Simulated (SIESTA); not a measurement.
Crystal: Pt.

```
Pt
1.0
     0.00000    1.96090    1.96090
     1.96090    0.00000    1.96090
     1.96090    1.96090    0.00000
Pt
1
Direct
  0.00000 0.00000 0.00000
```

Base run:

| Quantity | Value |
| --- | --- |
| Program | SIESTA 5.4.2 |
| Functional | PBE |
| Potentials or basis | PseudoDojo 0.4 standard (PBE files) |
| Basis | SZ (energy shift 0.003 Ry) |
| Grid cutoff | 800 Ry |
| Energy shift | 0.003 Ry |
| k mesh | 12 × 12 × 12 |
| Occupations | fermi-dirac, width 0.05 eV |
| Spin | no spin polarisation |

Its results: band gap on the k mesh none (metal or under the smearing width); pressure 34.9 GPa.

Q: The run is repeated on the same cell with these changes: basis from SZ (energy shift 0.003 Ry) to DZ (energy shift 0.003 Ry; two zetas on semicore shells). What comes out?

A: Band gap on the k mesh none (metal or under the smearing width); pressure 8.8 GPa.

Caveats: the basis has no polarisation orbitals; short orbitals over semicore shells can move pressures by several GPa; spin-orbit coupling is left out, which moves the levels of the heavy elements; the basis of atomic orbitals isn't converged, which shifts pressures, moduli and gaps; the pressure on the cell as given is tens of GPa (some runs).

Of two timed runs behind this (PBE band structure), the shorter needed 7.8 s of wall time and the longer 19 s, on one thread of Intel Xeon Platinum 8488C (Sapphire Rapids). Launch command of the longer: `siesta < Pt.fdf > Pt.out 2>&1`. The hosts were shared, so the times are rough.
